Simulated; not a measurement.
Theory: DFT PBE, scalar-relativistic, plane waves, PAW.

Structure of BiPt:

```yaml
crystal:
  lattice:
    - [4.42817, 0.00000, 0.00000]
    - [-2.21409, 3.83491, 0.00000]
    - [0.00000, 0.00000, 5.57207]
  atoms:
    - { symbol: Bi, position: [0.33333, 0.66667, 0.25000] }
    - { symbol: Bi, position: [0.66667, 0.33333, 0.75000] }
    - { symbol: Pt, position: [0.00000, 0.00000, 0.00000] }
    - { symbol: Pt, position: [0.00000, 0.00000, 0.50000] }
```

Settings: cutoff 420 eV, Γ-centred mesh 12×12×8 on the computed 4-atom cell, Gaussian smearing of 0.10 eV; no spin polarisation.

Levels along Γ–M–K–Γ–A–L–H–A | L–M | H–K, in eV from the Fermi level, sorted by energy at each point. Points in fractions of the primitive reciprocal vectors: Γ (0.000 0.000 0.000), M (0.500 0.000 0.000), K (0.333 0.333 0.000), A (0.000 0.000 0.500), L (0.500 0.000 0.500), H (0.333 0.333 0.500).
| point | k (1/Å, with 2π) | band 29 | band 30 | band 31 | band 32 | band 33 | band 34 | band 35 |
| --- | --- | --- | --- | --- | --- | --- | --- | --- |
| Γ | 0.000 | -1.54 | -1.54 | 0.26 | 0.26 | 1.02 | 1.41 | 2.29 |
| - | 0.117 | -1.54 | -1.54 | -0.49 | 0.14 | 0.97 | 1.90 | 2.24 |
| - | 0.234 | -1.56 | -1.53 | -1.48 | -0.18 | 0.83 | 1.39 | 2.79 |
| - | 0.351 | -2.24 | -1.58 | -1.53 | -0.65 | 0.54 | 0.78 | 2.69 |
| - | 0.468 | -2.57 | -1.60 | -1.53 | -1.17 | 0.04 | 0.13 | 2.45 |
| - | 0.585 | -2.52 | -1.70 | -1.62 | -1.52 | -0.67 | -0.53 | 2.24 |
| - | 0.702 | -2.48 | -2.17 | -1.63 | -1.52 | -1.47 | -1.13 | 2.13 |
| M | 0.819 | -2.44 | -2.37 | -2.17 | -1.63 | -1.52 | -1.46 | 2.09 |
| - | 0.887 | -2.44 | -2.17 | -2.15 | -1.63 | -1.52 | -1.34 | 2.04 |
| - | 0.954 | -2.32 | -2.17 | -1.87 | -1.63 | -1.52 | -1.05 | 1.89 |
| - | 1.022 | -2.17 | -2.13 | -1.62 | -1.61 | -1.48 | -0.71 | 1.60 |
| - | 1.089 | -2.18 | -1.91 | -1.61 | -1.56 | -1.21 | -0.40 | 1.20 |
| - | 1.157 | -2.18 | -1.67 | -1.60 | -1.56 | -0.88 | -0.13 | 0.73 |
| - | 1.225 | -2.18 | -1.59 | -1.57 | -1.47 | -0.52 | 0.10 | 0.27 |
| K | 1.292 | -2.18 | -1.58 | -1.58 | -1.38 | -0.15 | -0.15 | 0.28 |
| - | 1.427 | -2.21 | -1.69 | -1.60 | -1.57 | -0.63 | 0.39 | 0.59 |
| - | 1.562 | -2.35 | -1.84 | -1.61 | -1.55 | -0.50 | 0.87 | 0.91 |
| - | 1.698 | -2.48 | -1.60 | -1.54 | -1.48 | -0.04 | 1.30 | 1.31 |
| - | 1.833 | -2.57 | -1.59 | -1.53 | -0.95 | 0.43 | 1.55 | 1.81 |
| - | 1.968 | -1.77 | -1.57 | -1.53 | -0.37 | 0.77 | 1.71 | 2.27 |
| - | 2.103 | -1.55 | -1.54 | -0.65 | 0.10 | 0.96 | 1.98 | 2.19 |
| Γ | 2.238 | -1.54 | -1.54 | 0.26 | 0.26 | 1.02 | 1.41 | 2.29 |
| - | 2.319 | -1.61 | -1.61 | 0.35 | 0.35 | 0.81 | 1.20 | 2.47 |
| - | 2.399 | -1.79 | -1.79 | 0.35 | 0.60 | 0.60 | 0.74 | 2.85 |
| - | 2.480 | -2.02 | -2.02 | -0.20 | 0.19 | 0.92 | 0.92 | 3.07 |
| - | 2.560 | -2.25 | -2.25 | -0.76 | -0.39 | 1.28 | 1.28 | 2.94 |
| - | 2.641 | -2.47 | -2.47 | -1.27 | -0.95 | 1.64 | 1.64 | 2.77 |
| - | 2.721 | -2.69 | -2.69 | -1.64 | -1.43 | 1.98 | 1.98 | 2.56 |
| A | 2.802 | -2.89 | -2.89 | -1.71 | -1.71 | 2.29 | 2.29 | 2.29 |
| - | 2.919 | -2.88 | -2.88 | -1.59 | -1.59 | 1.95 | 1.95 | 2.17 |
| - | 3.036 | -2.86 | -2.86 | -1.33 | -1.33 | 1.28 | 1.28 | 1.89 |
| - | 3.153 | -2.82 | -2.82 | -1.22 | -1.22 | 0.76 | 0.76 | 1.53 |
| - | 3.270 | -2.77 | -2.77 | -1.49 | -1.49 | 0.69 | 0.69 | 1.19 |
| - | 3.387 | -2.71 | -2.71 | -1.94 | -1.94 | 0.86 | 0.86 | 0.90 |
| - | 3.504 | -2.66 | -2.66 | -2.33 | -2.33 | 0.70 | 0.70 | 1.02 |
| L | 3.621 | -2.64 | -2.64 | -2.51 | -2.51 | 0.64 | 0.64 | 1.07 |
| - | 3.689 | -2.65 | -2.65 | -2.48 | -2.48 | 0.26 | 0.26 | 1.50 |
| - | 3.756 | -2.67 | -2.67 | -2.41 | -2.41 | -0.21 | -0.21 | 2.11 |
| - | 3.824 | -2.70 | -2.70 | -2.31 | -2.31 | -0.62 | -0.62 | 2.75 |
| - | 3.891 | -2.73 | -2.73 | -2.20 | -2.20 | -0.95 | -0.95 | 3.37 |
| - | 3.959 | -2.75 | -2.75 | -2.10 | -2.10 | -1.19 | -1.19 | 3.88 |
| - | 4.027 | -2.77 | -2.77 | -2.02 | -2.02 | -1.35 | -1.35 | 4.20 |
| H | 4.094 | -2.78 | -2.78 | -1.99 | -1.99 | -1.41 | -1.41 | 4.30 |
| - | 4.229 | -2.73 | -2.73 | -2.05 | -2.05 | -1.25 | -1.25 | 3.92 |
| - | 4.364 | -2.65 | -2.65 | -1.97 | -1.97 | -0.94 | -0.94 | 3.12 |
| - | 4.500 | -2.70 | -2.70 | -1.55 | -1.55 | -0.53 | -0.53 | 2.38 |
| - | 4.635 | -2.80 | -2.80 | -1.19 | -1.19 | 0.09 | 0.09 | 1.91 |
| - | 4.770 | -2.85 | -2.85 | -1.25 | -1.25 | 0.97 | 0.97 | 1.89 |
| - | 4.905 | -2.88 | -2.88 | -1.55 | -1.55 | 1.85 | 1.85 | 2.14 |
| A | 5.040 | -2.89 | -2.89 | -1.71 | -1.71 | 2.29 | 2.29 | 2.29 |
| L | 5.040 | -2.64 | -2.64 | -2.51 | -2.51 | 0.64 | 0.64 | 1.07 |
| - | 5.121 | -2.65 | -2.62 | -2.56 | -2.35 | 0.18 | 0.69 | 1.12 |
| - | 5.201 | -2.77 | -2.48 | -2.41 | -2.14 | -0.23 | 0.28 | 1.65 |
| - | 5.282 | -2.82 | -2.41 | -2.23 | -1.92 | -0.61 | -0.14 | 2.13 |
| - | 5.362 | -2.77 | -2.36 | -2.11 | -1.75 | -0.95 | -0.57 | 2.35 |
| - | 5.443 | -2.63 | -2.33 | -2.06 | -1.66 | -1.23 | -0.98 | 2.22 |
| - | 5.523 | -2.46 | -2.35 | -2.11 | -1.64 | -1.44 | -1.31 | 2.12 |
| M | 5.604 | -2.44 | -2.37 | -2.17 | -1.63 | -1.52 | -1.46 | 2.09 |
| H | 5.604 | -2.78 | -2.78 | -1.99 | -1.99 | -1.41 | -1.41 | 4.30 |
| - | 5.684 | -2.77 | -2.72 | -1.98 | -1.98 | -1.38 | -1.38 | 3.94 |
| - | 5.765 | -2.73 | -2.42 | -1.95 | -1.95 | -1.30 | -1.30 | 3.27 |
| - | 5.846 | -2.71 | -2.12 | -1.89 | -1.89 | -1.17 | -1.17 | 2.54 |
| - | 5.926 | -2.70 | -1.84 | -1.78 | -1.78 | -0.99 | -0.99 | 1.85 |
| - | 6.007 | -2.54 | -1.68 | -1.68 | -1.61 | -0.74 | -0.74 | 1.20 |
| - | 6.087 | -2.27 | -1.61 | -1.61 | -1.44 | -0.42 | -0.42 | 0.63 |
| K | 6.168 | -2.18 | -1.58 | -1.58 | -1.38 | -0.15 | -0.15 | 0.28 |

Spin-orbit coupling is left out, which matters for the bands of heavy elements.

Cost: 1 run of about 0.83 core-minutes, on Intel Xeon 6975P-C (Granite Rapids) (shared hosts).